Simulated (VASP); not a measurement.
The system is Ta2C.

```
CELL_PARAMETERS angstrom
3.10590 0.00000 0.00000
-1.55295 2.68979 0.00000
0.00000 0.00000 4.94640
ATOMIC_POSITIONS crystal
Ta 0.33333 0.66667 0.25201
Ta 0.66667 0.33333 0.74799
C 0.00000 0.00000 0.00000
```

* Program: VASP 6.6.1
* Task: relaxation of cell and atoms
* Functional: PBE
* Potentials or basis: VASP PAW PBE potentials, release 64 (Ta_pv, C)
* Cutoff: 520 eV
* k mesh: 13 × 13 × 7
* Occupations: gaussian, width 0.1 eV
* Spin: no spin polarisation

At the start: pressure 4.4 GPa; volume 13.77 Å³/atom.

How do energy, volume and symmetry change on relaxing?

Over 6 steps the energy falls by 3.2 meV/atom and the volume is 13.98 Å³/atom (+1.5 %); space group P-3m1 (No. 164, to 0.05 Å).

Step by step:
| step | energy change (eV) | largest force (eV/Å) | pressure (GPa) | volume (Å³) |
| --- | --- | --- | --- | --- |
| 1 | 0.0000 | 0.2589 | 4.43 | 41.32 |
| 2 | 0.0533 | 0.5384 | -10.52 | 43.64 |
| 3 | -0.0095 | 0.0119 | -0.11 | 41.96 |
| 4 | -0.0095 | 0.0167 | -0.03 | 41.94 |
| 5 | -0.0096 | 0.0020 | 0.04 | 41.93 |
| 6 | -0.0096 | 0.0061 | 0.02 | 41.93 |

Final structure:
```
Ta C
1.0
     3.12364    0.00000    0.00000
    -1.56182    2.70516    0.00000
     0.00000    0.00000    4.96264
Ta C
2 1
Direct
  0.33333 0.66667 0.25283
  0.66667 0.33333 0.74717
  0.00000 0.00000 0.00000
```

The PBE cell relaxation behind this (3 atoms in its input) took 86 s of wall time on one MPI rank of Intel Xeon 6975P-C (Granite Rapids). Command: `mpirun -np 1 vasp_std > vasp.out`. The host was shared with other jobs.
